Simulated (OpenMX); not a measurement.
The system is NiSe (Sederholmite).

```xyz
4
Lattice="3.6613 0.0000 0.0000 -1.8307 3.1708 0.0000 0.0000 0.0000 5.3562" Properties=species:S:1:pos:R:3 pbc="T T T"
Se    1.8307    1.0569    4.0171
Se    0.0000    2.1139    1.3391
Ni    0.0000    0.0000    2.6781
Ni    0.0000    0.0000    0.0000
```

| Item | Value |
| --- | --- |
| Program | OpenMX 3.8.5 |
| Task | single point |
| Functional | PBE |
| Potentials or basis | OpenMX 2013 PBE set, Se7.0-s3p2d2, Ni6.0H-s3p2d2, grid cutoff 500 Ry |
| k mesh | 9 × 9 × 5 |
| Occupations | fermi-dirac, width 0.05 eV |
| Spin | collinear spin, ferromagnetic start |
| Starting moments | [0.0, 0.0, 1.0, 1.0] μB |

On this cell: pressure 1.5 GPa; largest force 0.006 eV/Å; net moment 0.00 μB per cell; band gap on the k mesh none (metal or under the smearing width).

The same run follows on a disturbed copy (atoms moved at random, drawn with an rms of 0.05 Å):

```
Se Ni
1.0
     3.66130    0.00000    0.00000
    -1.83065    3.17078    0.00000
     0.00000    0.00000    5.35620
Se Ni
2 2
Cartesian
  1.8327 1.0555 4.0202
  0.0373 2.1384 1.3192
  -0.0095 -0.0264 2.6276
  0.0334 0.0306 0.0006
```

**Question.** What does the disturbed cell give?

**Answer.** The energy (extrapolated to zero smearing) moves by +4.3 meV/atom; pressure 1.8 GPa; largest force 0.394 eV/Å; net moment 0.00 μB per cell; band gap on the k mesh none (metal or under the smearing width).

Forces on the atoms (eV/Å):
```
Se   0.084  0.046 -0.148
Se  -0.172 -0.138  0.008
Ni   0.123  0.127  0.353
Ni  -0.071 -0.036 -0.200
```

The forces don't sum to zero, so they hold noise of the program's grid.

Caveats: the basis of atomic orbitals isn't converged, which shifts pressures, moduli and gaps.

Of two timed runs behind this (PBE single point; inputs of 4 atoms), the shorter needed 8.9 min of wall time and the longer 9.8 min, on one thread of Arm Neoverse V1. Launch command: `openmx NiSe.dat -nt 1 > NiSe.std`. The hosts were shared, so the times are rough.
